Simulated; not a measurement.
Write the native input for the program that does the following.

| Item | Value |
| --- | --- |
| Task | single point |
| Functional | PBE |
| Potentials or basis | built-in PAW |
| Cutoff | 420 eV (not typed: the program's choice for these potentials) |
| k mesh | 9 × 9 × 8 |
| Occupations | fermi-dirac, width 0.05 eV |
| Spin | no spin polarisation |

Crystal: HfS.

```
Hf S
1.0
     3.38520    0.00000    0.00000
    -1.69260    2.93167    0.00000
     0.00000    0.00000    3.42924
Hf S
1 1
Direct
  0.00000 0.00000 0.00000
  0.66667 0.33333 0.50000
```

The cell comes from a database or a generator and needn't be the stable form of this composition.

The input as run:

input.yaml

```yaml
crystal:
  lattice:
    - [3.3851959966, 0.0, 0.0]
    - [-1.6925979983, 2.9316657298, 0.0]
    - [0.0, 0.0, 3.42923596]
  atoms:
    - { symbol: Hf, position: [0.0, 0.0, 0.0] }
    - { symbol: S, position: [0.6666666667, 0.3333333333, 0.5] }
hamiltonian:
  xc: pbe
  pseudopotentials: { kind: paw }
kpoints:
  mp_grid: { grid: [9, 9, 8] }
scf:
  occupations: { method: fermi_dirac, width: 0.05 }
output:
  forces: true
  stress: true
  eigenvalues: true
```

Potentials or basis: built-in PAW.

Launch:

```console
$ dft run input.yaml --threads 2 --pin off --max-ram 5120MiB --backend cpu --events-out ev --progress --plain --runs-dir out
```

It gave:

* Pressure: 2.2 GPa
* Band gap on the k mesh: none (metal or under the smearing width)

Run time: 1.6 s on 2 threads of AMD EPYC 7B13 (Zen 3), on a shared host, peak memory 0.41 GiB.
